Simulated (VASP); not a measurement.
# GeSe in VASP: relaxation of the atoms with PBEsol

Aim: the relaxation of the atoms of GeSe with PBEsol.

Everything below comes from runs of VASP 6.6.1. Logs are shortened: lines on timing, memory, paths and dates and some standing lists are left out, and cuts for length are marked.

## 1. The slab as given

The cell holds a slab with vacuum, 8 atoms: a = 10.790 Å, b = 3.820 Å, c = 19.119 Å, α = 90.00°, β = 90.00°, γ = 90.00°.

## 2. Relaxation of the atoms, PBEsol

The input, INCAR:

```
SYSTEM = GeSe
PREC = Accurate
ENCUT = 520
EDIFF = 1E-6
ISMEAR = 0
SIGMA = 0.05
LREAL = .False.
LASPH = .True.
NELM = 60
ALGO = Normal
ISIF = 2
LWAVE = .False.
LCHARG = .False.
LDIPOL = .True.
IDIPOL = 3
DIPOL = 0.5 0.5 0.500
GGA = PS
IBRION = 2
NSW = 100
EDIFFG = -0.015
KPAR = 4
```

The input, KPOINTS:

```
Automatic mesh
0
Gamma
  2 6 1
  0 0 0
```

The input, POSCAR:

```
GeSe
1.0
   10.7900000000      0.0000000000      0.0000000000
    0.0000000000      3.8200000000      0.0000000000
    0.0000000000      0.0000000000     19.1185600000
Ge Se
4 4
Direct
    0.1210000000      0.7500000000      0.5329899323
    0.6210000000      0.7500000000      0.4670100677
    0.3790000000      0.2500000000      0.4184415563
    0.8790000000      0.2500000000      0.5815584437
    0.8520000000      0.7500000000      0.4420385217
    0.6480000000      0.2500000000      0.5565868978
    0.1480000000      0.2500000000      0.4434131022
    0.3520000000      0.7500000000      0.5579614783
```

Potentials or basis: VASP PAW PBE potentials, release 64 (Ge_d, Se).

Launch:

```console
> cat potpaw_PBE.64/Ge_d/POTCAR potpaw_PBE.64/Se/POTCAR > POTCAR
> mpirun -np 8 vasp_std > vasp.out
```

OUTCAR:

```text
SYSTEM = GeSe
   PREC = Accurate
   ENCUT = 520
   EDIFF = 1E-6
   ISMEAR = 0
   LREAL = .False.
   LASPH = .True.
   NELM = 60
   ISIF = 2
   GGA = PS
   IBRION = 2
   NSW = 100
   EDIFFG = -0.015

 ion  position               nearest neighbor table
   1  0.121  0.750  0.533-   8 2.54   7 2.58   7 2.58
   2  0.621  0.750  0.467-   5 2.54   6 2.58   6 2.58
   3  0.379  0.250  0.418-   7 2.54
   4  0.879  0.250  0.582-   6 2.54
   5  0.852  0.750  0.442-   2 2.54
   6  0.648  0.250  0.557-   4 2.54   2 2.58   2 2.58
   7  0.148  0.250  0.443-   3 2.54   1 2.58   1 2.58
   8  0.352  0.750  0.558-   1 2.54

  LATTYP: Found a simple orthorhombic cell.
 ALAT       =     3.8200000000
 B/A-ratio  =     2.8246073298
 C/A-ratio  =     5.0048586387

  Lattice vectors:

 A1 = (   0.0000000000,  -3.8200000000,   0.0000000000)
 A2 = (  10.7900000000,   0.0000000000,   0.0000000000)
 A3 = (   0.0000000000,   0.0000000000,  19.1185600000)

Analysis of symmetry for initial positions (statically):
=====================================================================
 Subroutine PRICEL returns:
 Original cell was already a primitive cell.

 Routine SETGRP: Setting up the symmetry group for a
 simple orthorhombic supercell.

 Subroutine GETGRP returns: Found  4 space group operations
 (whereof  1 operations were pure point group operations)
 out of a pool of  8 trial point group operations.

The static configuration has the point symmetry C_1 .
 The point group associated with its full space group is C_2v.

Analysis of symmetry for dynamics (positions and initial velocities):
=====================================================================
 Subroutine PRICEL returns:
 Original cell was already a primitive cell.

 Routine SETGRP: Setting up the symmetry group for a
 simple orthorhombic supercell.

 Subroutine GETGRP returns: Found  4 space group operations
 (whereof  1 operations were pure point group operations)
 out of a pool of  8 trial point group operations.

The dynamic configuration has the point symmetry C_1 .
 The point group associated with its full space group is C_2v.

 Subroutine INISYM returns: Found  4 space group operations
 (whereof  1 operations are pure point group operations),
 and found     1 'primitive' translations

----------------------------------------------------------------------------------------

                                     Primitive cell

  volume of cell :     788.0250

  direct lattice vectors                    reciprocal lattice vectors
    10.790000000  0.000000000  0.000000000     0.092678406  0.000000000  0.000000000
     0.000000000  3.820000000  0.000000000     0.000000000  0.261780105  0.000000000
     0.000000000  0.000000000 19.118560000     0.000000000  0.000000000  0.052305195

  length of vectors
    10.790000000  3.820000000 19.118560000     0.092678406  0.261780105  0.052305195

  position of ions in fractional coordinates (direct lattice)
     0.121000000  0.750000000  0.532989932
     0.621000000  0.750000000  0.467010068
     0.379000000  0.250000000  0.418441556
     0.879000000  0.250000000  0.581558444
     0.852000000  0.750000000  0.442038522
     0.648000000  0.250000000  0.556586898
     0.148000000  0.250000000  0.443413102
     0.352000000  0.750000000  0.557961478

  ion indices of the primitive-cell ions
   primitive index   ion index
                 1           1
                 2           2
                 3           3
[... 44 lines left out ...]
   total plane-waves  NPLWV = 322560
   dimension x,y,z NGX =    80 NGY =   28 NGZ =  144
   dimension x,y,z NGXF=   160 NGYF=   56 NGZF=  288
   ions per type =               4   4
   NGX,Y,Z   is equivalent  to a cutoff of  12.33, 12.19, 12.52 a.u.
   NGXF,Y,Z  is equivalent  to a cutoff of  24.65, 24.37, 25.04 a.u.
 SYSTEM =  GeSe
   PREC   = accura    normal or accurate (medium, high low for compatibility)
   ISTART =      0    job   : 0-new  1-cont  2-samecut
   ICHARG =      2    charge: 1-file 2-atom 10-const
   ISPIN  =      1    spin polarized calculation?
   LNONCOLLINEAR =      F non collinear calculations
   LSORBIT =      F    spin-orbit coupling
   LASPH  =      T    aspherical Exc in radial PAW
   ENCUT  =  520.0 eV  38.22 Ry    6.18 a.u.  20.06  7.10 35.55*2*pi/ulx,y,z
   NELM   =     60;   NELMIN=  2; NELMDL= -5     # of ELM steps
   EDIFF  = 0.1E-05   stopping-criterion for ELM
   LREAL  =      F    real-space projection
   EDIFFG = -.1E-01   stopping-criterion for IOM
   NSW    =    100    number of steps for IOM
   IBRION =      2    ionic relax: 0-MD 1-quasi-New 2-CG
   NFREE  =      1    steps in history (QN), initial steepest desc. (CG)
   ISIF   =      2    stress and relaxation
   ISYM   =      2    0-nonsym 1-usesym 2-fastsym
   POTIM  = 0.5000    time-step for ionic-motion
   TEBEG  =    0.0;   TEEND  =   0.0 temperature during run
   PSTRESS=    0.0 pullay stress
   NELECT =      80.0000    total number of electrons
   NUPDOWN=      -1.0000    fix difference up-down
   EMIN   =  10.00;   EMAX   =-10.00  energy-range for DOS
   EFERMI =   0.00;   METHOD = LEGACY
   ISMEAR =     0;   SIGMA  =   0.05  broadening in eV -4-tet -1-fermi 0-gaus
   EFERMI_NEDOS =   21; number of points for ismear=-14 and -15
   IALGO  =     38    algorithm
   IMIX   =      4    mixing-type and parameters
     AMIX     =   0.40;   BMIX     =  1.00
     AMIX_MAG =   1.60;   BMIX_MAG =  1.00
  volume/ion in A,a.u.               =      98.50       664.73
  Fermi-wavevector in a.u.,A,eV,Ry     =   0.763704  1.443191  7.935505  0.583243
  Thomas-Fermi vector in A             =   1.863444
   LORBIT       =      0    0 simple, 1 ext, 2 COOP (PROOUT), +10 PAW based schemes
   GGA     = PS    functional components
   LHFCALC =     F    Hartree Fock is set to
   AEXX    =    0.0000 exact exchange contribution
   IVDW    =     0    specifies the selected vdW correction
   LEPSILON=     F    determine dielectric tensor
   LRPA    =     F    only Hartree local field effects (RPA)
 conjugate gradient relaxation of ions
 non-spin polarized calculation
 Gauss-broadening in eV      SIGMA  =   0.05
  energy-cutoff  :      520.00
  volume of cell :      788.02
 maximum number of plane-waves:     21310
   NGX = 41   NGY = 15   NGZ = 71

--------------------------------------- Ionic step        1  -------------------------------------------

 number of electron      80.0000054 magnetization

 Free energy of the ion-electron system (eV)
  ---------------------------------------------------
  ext. energy  EPLUGINS =         0.00000000
  ---------------------------------------------------
  free energy    TOTEN  =       -31.98672399 eV

  energy without entropy =      -31.97938567  energy(sigma->0) =      -31.98305483

------------------------ aborting loop because EDIFF is reached ----------------------------------------

  FORCE on cell =-STRESS in cart. coord.  units (eV):
  Direction    XX          YY          ZZ          XY          YZ          ZX
  --------------------------------------------------------------------------------------
  -------------------------------------------------------------------------------------
  Total       -3.7412911     -8.7829059     -8.2299950      0.0000000      0.0000000      0.0000000
  in kB       -7.6066266    -17.8570136    -16.7328597      0.0000000      0.0000000      0.0000000
  external PRESSURE =     -14.0655000 kB  Pullay stress =       0.0000000 kB
[... 107 lines left out ...]
  FREE ENERGIE OF THE ION-ELECTRON SYSTEM (eV)
  ---------------------------------------------------
  free  energy   TOTEN  =       -34.6615759893 eV

  energy  without entropy=      -34.6615759893  energy(sigma->0) =      -34.66157599

[... ionic steps 4 to 37 ...]

--------------------------------------- Ionic step       38  -------------------------------------------

 number of electron      80.0000031 magnetization

------------------------ aborting loop because EDIFF is reached ----------------------------------------
[... 37 lines left out ...]
--------------------------------------- Ionic step       39  -------------------------------------------

 number of electron      80.0000022 magnetization

 dipolmoment           0.000000      0.000000      0.000000 electrons x Angstroem

------------------------ aborting loop because EDIFF is reached ----------------------------------------

  FORCE on cell =-STRESS in cart. coord.  units (eV):
  Direction    XX          YY          ZZ          XY          YZ          ZX
  --------------------------------------------------------------------------------------
  -------------------------------------------------------------------------------------
  Total       -0.2402248     -2.3626089     -0.0638296      0.0000000      0.0000000      0.0000000
  in kB       -0.4884145     -4.8035513     -0.1297754      0.0000000      0.0000000      0.0000000
  external PRESSURE =      -1.8072471 kB  Pullay stress =       0.0000000 kB
[... 29 lines left out ...]
--------------------------------------- Ionic step       40  -------------------------------------------

 number of electron      80.0000024 magnetization

 dipolmoment           0.000000      0.000000     -0.000000 electrons x Angstroem

 Free energy of the ion-electron system (eV)
  ---------------------------------------------------
  ext. energy  EPLUGINS =         0.00000000
  ---------------------------------------------------
  free energy    TOTEN  =       -35.97130221 eV

  energy without entropy =      -35.97130221  energy(sigma->0) =      -35.97130221

 E-fermi :  -2.9621     XC(G=0):  -2.9626

 val. band max:       -3.2753472567   @ k =   0.0000   0.1667   0.0000
 cond. band min:      -1.9515875565   @ k =   0.0000   0.0000   0.0000
 fundamental gap:      1.3237597003
 Fermi energy:        -2.9620748673

 k-point     1 :       0.0000    0.0000    0.0000
  band No.  band energies     occupation
      1     -27.3437      2.00000
      2     -27.3422      2.00000
      3     -27.3397      2.00000
      4     -27.3382      2.00000
      5     -27.3011      2.00000
      6     -27.2956      2.00000
[... 397 lines left out ...]
     47       0.9520      0.00000
     48       0.9520      0.00000

------------------------ aborting loop because EDIFF is reached ----------------------------------------

 vacuum level on the upper side and lower side of the slab       (xc-potential included)        -0.014        -0.014

  FORCE on cell =-STRESS in cart. coord.  units (eV):
  Direction    XX          YY          ZZ          XY          YZ          ZX
  --------------------------------------------------------------------------------------
  -------------------------------------------------------------------------------------
  Total       -0.2125195     -2.3611939     -0.0711359      0.0000000      0.0000000      0.0000000
  in kB       -0.4320852     -4.8006743     -0.1446303      0.0000000      0.0000000      0.0000000
  external PRESSURE =      -1.7924632 kB  Pullay stress =       0.0000000 kB
[... 23 lines left out ...]
  FREE ENERGIE OF THE ION-ELECTRON SYSTEM (eV)
  ---------------------------------------------------
  free  energy   TOTEN  =       -35.9713022112 eV

  energy  without entropy=      -35.9713022112  energy(sigma->0) =      -35.97130221

 reached required accuracy - stopping structural energy minimisation

 vacuum level on the upper side and lower side of the slab         2.156         2.156
```

Wall time 39 min (8 MPI ranks of Intel Xeon Platinum 8488C (Sapphire Rapids), shared host); peak memory 0.56 GiB.

Results:

```
Free energy                  : -35.9713 eV
Energy gained by relaxing    : 498.1 meV/atom
Ionic steps                  : 40
Largest force after relaxing : 0.014 eV/Å
Band gap on the k mesh       : 1.32 eV, indirect (least direct gap 1.45 eV)
```

Forces on the atoms (eV/Å):
```
Ge   0.008  0.000  0.007
Ge   0.008  0.000 -0.007
Ge  -0.005  0.000 -0.013
Ge  -0.005  0.000  0.013
Se  -0.009  0.000  0.006
Se   0.006  0.000 -0.010
Se   0.006  0.000  0.010
Se  -0.009  0.000 -0.006
```

Step by step:
```
step  energy change (eV)  largest force (eV/Å)  pressure (GPa)
   1              0.0000                2.0122           -1.41
   2             -0.6136                2.3350           -1.21
   3             -2.6749                2.0160           -0.61
   4             -1.3690                4.1094            2.21
   5             -3.4379                0.8041           -0.02
   6             -3.4918                0.8423            0.30
   7             -3.4953                0.8175            0.24
   8             -3.6068                0.4979            0.06
   9             -3.6076                0.4692            0.08
  10             -3.6473                0.2117           -0.13
  11             -3.6474                0.2253           -0.13
  12             -3.6682                0.2073           -0.12
  13             -3.7084                0.2904           -0.10
  14             -3.7144                0.7682           -0.05
  15             -3.7220                0.5417           -0.07
  16             -3.7293                0.5318           -0.08
  17             -3.7508                0.4994           -0.10
  18             -3.7937                0.4286           -0.14
  19             -3.8633                0.5182           -0.21
  20             -3.7741                0.9323           -0.23
  21             -3.8779                0.5605           -0.24
  22             -3.8798                0.5869           -0.24
  23             -3.9188                0.4502           -0.19
  24             -3.9332                0.4234           -0.11
  25             -3.9339                0.4077           -0.13
  26             -3.9588                0.2163           -0.12
  27             -3.9681                0.2051           -0.10
  28             -3.9740                0.1528           -0.10
  29             -3.9792                0.0580           -0.11
  30             -3.9792                0.0664           -0.11
  31             -3.9799                0.0321           -0.14
  32             -3.9800                0.0452           -0.16
  33             -3.9806                0.0433           -0.16
  34             -3.9812                0.0406           -0.16
  35             -3.9823                0.0352           -0.16
  36             -3.9837                0.0343           -0.17
  37             -3.9832                0.0784           -0.18
  38             -3.9840                0.0475           -0.17
  39             -3.9846                0.0228           -0.18
  40             -3.9846                0.0136           -0.18
```

Final structure:
```yaml
crystal:
  lattice:
    - [10.79000, 0.00000, 0.00000]
    - [0.00000, 3.82000, 0.00000]
    - [0.00000, 0.00000, 19.11856]
  atoms:
    - { symbol: Ge, position: [0.09040, 0.75000, 0.50006] }
    - { symbol: Ge, position: [0.59040, 0.75000, 0.49994] }
    - { symbol: Ge, position: [0.37936, 0.25000, 0.46754] }
    - { symbol: Ge, position: [0.87936, 0.25000, 0.53246] }
    - { symbol: Se, position: [0.86843, 0.75000, 0.44372] }
    - { symbol: Se, position: [0.66182, 0.25000, 0.58019] }
    - { symbol: Se, position: [0.16182, 0.25000, 0.41981] }
    - { symbol: Se, position: [0.36843, 0.75000, 0.55628] }
```

Levels at points of the mesh, in eV from the valence-band top:
```csv
k point,band 38,band 39,band 40,band 41,band 42,band 43
"(0.00, 0.00, 0.00)",-0.68,-0.46,-0.13,1.32,1.85,1.98
"(0.50, 0.00, 0.00)",-1.02,-0.39,-0.39,1.54,1.54,2.72
"(0.00, 0.50, 0.00)",-1.36,-0.99,-0.40,2.07,2.15,2.45
"(0.50, 0.50, 0.00)",-1.17,-0.97,-0.97,2.37,2.37,2.53
```

Caveat: the PAW data sets were made with another functional, which shifts forces and pressure a little; without dispersion, layers of such crystals drift apart on relaxing, which shifts levels and gaps; volumes and pressures include the vacuum.
